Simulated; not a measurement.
CdS:

```
Cd S
1.0
     0.00000    2.75324    2.75324
     2.75324    0.00000    2.75324
     2.75324    2.75324    0.00000
Cd S
1 1
Cartesian
  0.0000 0.0000 0.0000
  2.7532 2.7532 2.7532
```

Measurements of this composition are mostly on another form, of space group No. 186.

Base run:

- Program: an electronic-structure code
- Functional: LDA
- Potentials or basis: all-electron LAPW, scalar-relativistic
- Cutoff: 205 eV (chosen from the basis error)
- Basis error allowed: 0.001 eV/atom
- k mesh: 8 × 8 × 8
- Occupations: fermi-dirac, width 0.05 eV
- Spin: no spin polarisation

Its results: pressure -6.9 GPa.

Q: The run is repeated on the same cell with these changes: functional from LDA to r2SCAN. What comes out?

A: Pressure -2.2 GPa.

Time and hardware: of two timed runs behind this (inputs of 2 atoms), the shorter needed 5.8 s of wall time and the longer 6.8 s, on one thread of Intel Xeon 6975P-C (Granite Rapids). The hosts were shared, and the program was a development build.
